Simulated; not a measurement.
The calculation used an electronic-structure code, DFT PBE, scalar-relativistic, plane waves, PAW. Settings: cutoff 420 eV, Γ-centred meshes spaced at most about 0.3 Å⁻¹, and about 0.25 Å⁻¹ or finer for metals (2π included), Gaussian smearing. No spin polarisation.

Temperature and zero-point effects are left out.

Compare these two cells of LuH₃, each relaxed at this level.

1.

```xyz
24
Lattice="6.1266 0.0000 0.0000 -3.0633 5.3058 0.0000 0.0000 0.0000 6.4074" Properties=species:S:1:pos:R:3 pbc="T T T"
Lu    4.0594    0.0000    1.6019
Lu    1.0336    1.7903    1.6019
Lu   -2.0297    3.5155    1.6019
Lu    2.0297    3.5155    4.8056
Lu   -1.0336    1.7903    4.8056
Lu    2.0673    0.0000    4.8056
H    -0.9990    5.1359    2.6238
H     1.8840    3.6030    2.6238
H    -0.8850    1.8728    2.6238
H     0.8850    1.8728    5.8276
H    -1.8840    3.6030    5.8276
H     0.9990    5.1359    5.8276
H     4.0623    0.1700    3.7836
H     1.1794    1.7028    3.7836
H     3.9483    3.4331    3.7836
H     2.1783    3.4331    0.5799
H     4.9473    1.7028    0.5799
H     2.0643    0.1700    0.5799
H     0.0000    0.0000    1.6019
H     0.0000    0.0000    4.8056
H     3.0633    1.7686    2.0088
H     3.0633    1.7686    5.2125
H     0.0000    3.5372    4.3987
H     0.0000    3.5372    1.1949
```

2.

```xyz
8
Lattice="3.6088 0.0000 0.0000 0.0000 4.5740 0.0000 0.0000 0.0000 3.9496" Properties=species:S:1:pos:R:3 pbc="T T T"
Lu    1.8044    0.0000    3.0840
Lu    0.0000    2.2870    0.8656
H     0.0000    3.4224    2.6803
H     0.0000    0.0000    0.4506
H     1.8044    3.4386    1.2693
H     1.8044    2.2870    3.4989
H     0.0000    1.1516    2.6803
H     1.8044    1.1354    1.2693
```

Question: Which would you expect to be lower, and how large is the difference?

Answer: Cell 1 is lower, by 67 meV/atom. Cell 1 has space group P-3c1 (No. 165), 8.7 Å³/atom and a gap of 0.01 eV on its mesh; cell 2 has space group Pmmn (No. 59), 8.1 Å³/atom and a gap of 0.59 eV. Counting H atoms around Lu (those within 1.25 times the shortest such distance or 1.15 times the sum of covalent radii, 1.27 where that leaves under three), cell 1 has Lu 11 and cell 2 has Lu 12. The lower one is the more open, so pressure narrows the difference. Origin: cell 1, reached from a Materials Project cell; cell 2, invented, then shaken at random and relaxed again.

Kohn–Sham gaps at this level usually fall short of measured ones. With hydrogen, zero-point motion can shift such differences by 10 meV/atom or more. Cells relaxed within their symmetry can be saddle points.
